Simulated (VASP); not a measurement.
# CsCdF3 (Pm-3m) in VASP: notebook, part 2 of 2

VASP 6.6.1.

## 3. Relaxation of cell and atoms, PBEsol

This run uses another cell than the first one, of 18.88 Å³/atom.

INCAR

```
SYSTEM = CsCdF3
PREC = Accurate ; ENCUT = 600
EDIFF = 1E-7 ; ISMEAR = 0
SIGMA = 0.02 ; LREAL = .FALSE.
LASPH = .TRUE. ; NELM = 100
ALGO = Fast ; ISIF = 3
LWAVE = .FALSE. ; LCHARG = .FALSE.
GGA = PS ; IBRION = 2
NSW = 70 ; EDIFFG = -0.005
```

KPOINTS

```
Automatic mesh
0
G
  6 6 6
  0 0 0
```

POSCAR

```
CsCdF3
1.0
    4.5531597450      0.0000000000      0.0000000000
    0.0000000000      4.5531597450      0.0000000000
    0.0000000000      0.0000000000      4.5531597450
Cs Cd F
1 1 3
Direct
    0.0000000000      0.0000000000      0.0000000000
    0.5000000000      0.5000000000      0.5000000000
    0.0000000000      0.5000000000      0.5000000000
    0.5000000000      0.0000000000      0.5000000000
    0.5000000000      0.5000000000      0.0000000000
```

Potentials or basis: VASP PAW PBE potentials, release 64 (Cs_sv, Cd, F).

Launch:

```console
$ cat potpaw_PBE.64/Cs_sv/POTCAR potpaw_PBE.64/Cd/POTCAR potpaw_PBE.64/F/POTCAR > POTCAR
$ mpirun -np 1 vasp_std > vasp.out
```

OUTCAR:

```text
SYSTEM = CsCdF3
   PREC = Accurate
   ENCUT = 600
   EDIFF = 1E-7
   ISMEAR = 0
   LREAL = .FALSE.
   LASPH = .TRUE.
   NELM = 100
   ISIF = 3
   GGA = PS
   IBRION = 2
   NSW = 70
   EDIFFG = -0.005

 ion  position               nearest neighbor table
   1  0.000  0.000  0.000-
   2  0.500  0.500  0.500-   3 2.28   4 2.28   5 2.28   5 2.28   4 2.28   3 2.28
   3  0.000  0.500  0.500-   2 2.28   2 2.28
   4  0.500  0.000  0.500-   2 2.28   2 2.28
   5  0.500  0.500  0.000-   2 2.28   2 2.28

  LATTYP: Found a simple cubic cell.
 ALAT       =     4.5531597450

  Lattice vectors:

 A1 = (   4.5531597450,   0.0000000000,   0.0000000000)
 A2 = (   0.0000000000,   4.5531597450,   0.0000000000)
 A3 = (   0.0000000000,   0.0000000000,   4.5531597450)

Analysis of symmetry for initial positions (statically):
=====================================================================
 Subroutine PRICEL returns:
 Original cell was already a primitive cell.

 Routine SETGRP: Setting up the symmetry group for a
 simple cubic supercell.

 Subroutine GETGRP returns: Found 48 space group operations
 (whereof 48 operations were pure point group operations)
 out of a pool of 48 trial point group operations.

The static configuration has the point symmetry O_h .

Analysis of symmetry for dynamics (positions and initial velocities):
=====================================================================
 Subroutine PRICEL returns:
 Original cell was already a primitive cell.

 Routine SETGRP: Setting up the symmetry group for a
 simple cubic supercell.

 Subroutine GETGRP returns: Found 48 space group operations
 (whereof 48 operations were pure point group operations)
 out of a pool of 48 trial point group operations.

The dynamic configuration has the point symmetry O_h .

 Subroutine INISYM returns: Found 48 space group operations
 (whereof 48 operations are pure point group operations),
 and found     1 'primitive' translations
[... 103 lines left out ...]
   ISYM   =      2    0-nonsym 1-usesym 2-fastsym
   POTIM  = 0.5000    time-step for ionic-motion
   TEBEG  =    0.0;   TEEND  =   0.0 temperature during run
   PSTRESS=    0.0 pullay stress
   NELECT =      42.0000    total number of electrons
   NUPDOWN=      -1.0000    fix difference up-down
   EMIN   =  10.00;   EMAX   =-10.00  energy-range for DOS
   EFERMI =   0.00;   METHOD = LEGACY
   ISMEAR =     0;   SIGMA  =   0.02  broadening in eV -4-tet -1-fermi 0-gaus
   EFERMI_NEDOS =   21; number of points for ismear=-14 and -15
   IALGO  =     68    algorithm
   IMIX   =      4    mixing-type and parameters
     AMIX     =   0.40;   BMIX     =  1.00
     AMIX_MAG =   1.60;   BMIX_MAG =  1.00
  volume/ion in A,a.u.               =      18.88       127.40
  Fermi-wavevector in a.u.,A,eV,Ry     =   1.249813  2.361804 21.252743  1.562033
  Thomas-Fermi vector in A             =   2.383836
   LORBIT       =      0    0 simple, 1 ext, 2 COOP (PROOUT), +10 PAW based schemes
   GGA     = PS    functional components
   LHFCALC =     F    Hartree Fock is set to
   AEXX    =    0.0000 exact exchange contribution
   IVDW    =     0    specifies the selected vdW correction
   LEPSILON=     F    determine dielectric tensor
   LRPA    =     F    only Hartree local field effects (RPA)
 conjugate gradient relaxation of ions
 non-spin polarized calculation
 RMM-DIIS sequential band-by-band and
 Gauss-broadening in eV      SIGMA  =   0.02
  energy-cutoff  :      600.00
  volume of cell :       94.39
 maximum number of plane-waves:      3178
   NGX = 19   NGY = 19   NGZ = 19

--------------------------------------- Ionic step        1  -------------------------------------------

 number of electron      42.0000036 magnetization

 Free energy of the ion-electron system (eV)
  ---------------------------------------------------
  ext. energy  EPLUGINS =         0.00000000
  ---------------------------------------------------
  free energy    TOTEN  =       -20.17930148 eV

  energy without entropy =      -20.17930148  energy(sigma->0) =      -20.17930148

------------------------ aborting loop because EDIFF is reached ----------------------------------------

  FORCE on cell =-STRESS in cart. coord.  units (eV):
  Direction    XX          YY          ZZ          XY          YZ          ZX
  --------------------------------------------------------------------------------------
  -------------------------------------------------------------------------------------
  Total       -1.8050860     -1.8050860     -1.8050860     -0.0000000      0.0000000     -0.0000000
  in kB      -30.6386628    -30.6386628    -30.6386628     -0.0000000      0.0000000     -0.0000000
  external PRESSURE =     -30.6386628 kB  Pullay stress =       0.0000000 kB
[... 65 lines left out ...]
--------------------------------------- Ionic step        3  -------------------------------------------

 number of electron      42.0000011 magnetization

 Free energy of the ion-electron system (eV)
  ---------------------------------------------------
  ext. energy  EPLUGINS =         0.00000000
  ---------------------------------------------------
  free energy    TOTEN  =       -20.23173773 eV

  energy without entropy =      -20.23173773  energy(sigma->0) =      -20.23173773

 E-fermi :  -0.8933     XC(G=0):  -9.7994

 val. band max:       -1.0697044764   @ k =   0.5000   0.5000   0.5000
 cond. band min:       2.1215248203   @ k =   0.0000   0.0000   0.0000
 fundamental gap:      3.1912292967
 Fermi energy:        -0.8932942999

 k-point     1 :       0.0000    0.0000    0.0000
  band No.  band energies     occupation
      1     -21.6092      2.00000
      2     -21.2496      2.00000
      3     -21.2496      2.00000
      4     -19.1001      2.00000
      5      -6.2453      2.00000
      6      -6.2453      2.00000
[... 581 lines left out ...]
  FREE ENERGIE OF THE ION-ELECTRON SYSTEM (eV)
  ---------------------------------------------------
  free  energy   TOTEN  =       -20.2317377319 eV

  energy  without entropy=      -20.2317377319  energy(sigma->0) =      -20.23173773

 reached required accuracy - stopping structural energy minimisation
```

OSZICAR:

```text
N       E                     dE             d eps       ncg     rms          rms(c)
DAV:   1     0.358561913041E+03    0.35856E+03   -0.25021E+04  1000   0.180E+03
DAV:   2     0.376977421653E+00   -0.35818E+03   -0.35005E+03  1175   0.393E+02
DAV:   3    -0.225473280444E+02   -0.22924E+02   -0.22881E+02  1132   0.106E+02
DAV:   4    -0.227529704356E+02   -0.20564E+00   -0.20544E+00  1204   0.109E+01
[... 52 lines left out ...]
RMM:  12    -0.202317396279E+02    0.44719E-06   -0.10411E-07   561   0.248E-03    0.352E-02
RMM:  13    -0.202317391576E+02    0.47024E-06   -0.16826E-07   566   0.299E-03    0.311E-02
RMM:  14    -0.202317381191E+02    0.10386E-05   -0.16143E-06   951   0.954E-03    0.184E-02
RMM:  15    -0.202317377897E+02    0.32931E-06   -0.84841E-07   880   0.712E-03    0.974E-03
RMM:  16    -0.202317377319E+02    0.57841E-07   -0.37240E-07   721   0.478E-03
   3 F= -.20231738E+02 E0= -.20231738E+02  d E =-.524362E-01
```

It took 2.7 min on 1 thread of Intel Xeon Platinum 8488C (Sapphire Rapids), shared host; peak memory 0.24 GiB.

Results:

```yaml
Free_energy: -20.2317 eV
Relaxed_volume: 17.85 Å³/atom
Relaxed_cell: a = 4.469 Å, b = 4.469 Å, c = 4.469 Å, α = 90.00°, β = 90.00°, γ = 90.00°
Space_group_after_relaxing_to_0.1_Å: Pm-3m (No. 221)
Energy_gained_by_relaxing: 10.5 meV/atom
Ionic_steps: 3
Pressure_after_relaxing: 0.0 GPa
Band_gap_on_the_k_mesh: 3.19 eV (least direct gap 4.35 eV)
```

Step by step:
```csv
step,energy change (eV),largest force (eV/Å),pressure (GPa),volume (Å³)
1,0.0000,0.0000,-3.06,94.39
2,-0.0522,0.0000,-0.22,89.55
3,-0.0524,0.0000,0.00,89.24
```

Final structure:
```
Cs Cd F
1.0
     4.46870    0.00000    0.00000
     0.00000    4.46870    0.00000
     0.00000    0.00000    4.46870
Cs Cd F
1 1 3
Direct
  0.00000 0.00000 0.00000
  0.50000 0.50000 0.50000
  0.00000 0.50000 0.50000
  0.50000 0.00000 0.50000
  0.50000 0.50000 0.00000
```

Levels at points of the mesh, in eV from the valence-band top:
```csv
k point,band 18,band 19,band 20,band 21,band 22,band 23,band 24,band 25
"(0.00, 0.00, 0.00)",-1.52,-1.16,-1.16,-1.16,3.19,7.38,7.38,9.72
"(0.50, 0.00, 0.00)",-1.54,-1.54,-1.19,-1.19,5.68,7.41,8.24,9.65
"(0.50, 0.50, 0.00)",-1.31,-1.31,-1.13,0.00,6.40,8.92,9.58,9.58
"(0.50, 0.50, 0.50)",-1.06,-1.06,0.00,0.00,7.04,7.04,7.04,8.32
```

Caveat: the PAW data sets were made with another functional, which shifts forces and pressure a little; spin-orbit coupling is left out, which moves the levels of the heavy elements.
